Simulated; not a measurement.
# SO3: ¹⁷O NMR of the central transition

Cell: a COD entry, its atoms then relaxed with PBE in this cell.

Space group P2_1/c (No. 14); a = 6.2000, b = 4.0600, c = 9.3100 Å, β = 109.83°.

```csv
site,Wyckoff,site symmetry,x,y,z
S,4e,1,0.1794,0.0343,0.2932
O5,4e,1,0.0035,0.2843,0.1675
O9,4e,1,0.2852,0.2029,0.4333
O13,4e,1,0.2944,0.8654,0.2066
```

One atom of each set is listed.

All values are calculated (DFT, PBE, plane waves and PAW, scalar-relativistic, 420 eV cutoff, Γ-centred 3×5×2 k-points, Fermi–Dirac smearing 0.02 eV), not measured.

¹⁷O has I = 5/2 and Q = -25.58 mb (Pyykkö 2018); at 11.7 T its Larmor frequency is ν₀ = 67.6 MHz. Only the quadrupole interaction is simulated: positions count from each site's isotropic chemical shift, and J coupling is left out, as are shift anisotropy and dipolar coupling, which fast spinning averages.

Task: Simulate the second-order pattern (fast magic-angle spinning, Gaussian broadening 0.3 kHz) of site O9 (1 S at 1.42 Å).

Result: The calculation gives C_Q = -7.25 MHz and η = 0.12, so ν_Q = 1.09 MHz and the centre of gravity lies at -69.4 ppm (-4.69 kHz).

(offset (kHz), height): (-12.19, 0), (-11.81, 1), (-11.44, 6), (-11.07, 6), (-10.70, 6), (-10.33, 6), (-9.95, 7), (-9.58, 7), (-9.21, 7), (-8.84, 7), (-8.47, 7), (-8.10, 8), (-7.72, 25), (-7.35, 61), (-6.98, 85), (-6.61, 64), (-6.24, 52), (-5.86, 47), (-5.49, 45), (-5.12, 44), (-4.75, 44), (-4.38, 44), (-4.01, 45), (-3.63, 48), (-3.26, 51), (-2.89, 57), (-2.52, 70), (-2.15, 100), (-1.77, 83), (-1.40, 49), (-1.03, 4), (-0.66, 0)

At O9 V_zz points along its bond to S (within 2°).

Time and hardware: the run behind this (16 atoms in its input) took 34 s on one thread of Intel Xeon 6975P-C (Granite Rapids). Command: `dft run input.yaml --threads 1 --pin off --max-ram 3072MiB --backend cpu --events-out ev --progress --plain --runs-dir out`. The host was shared, and the program was a development build.
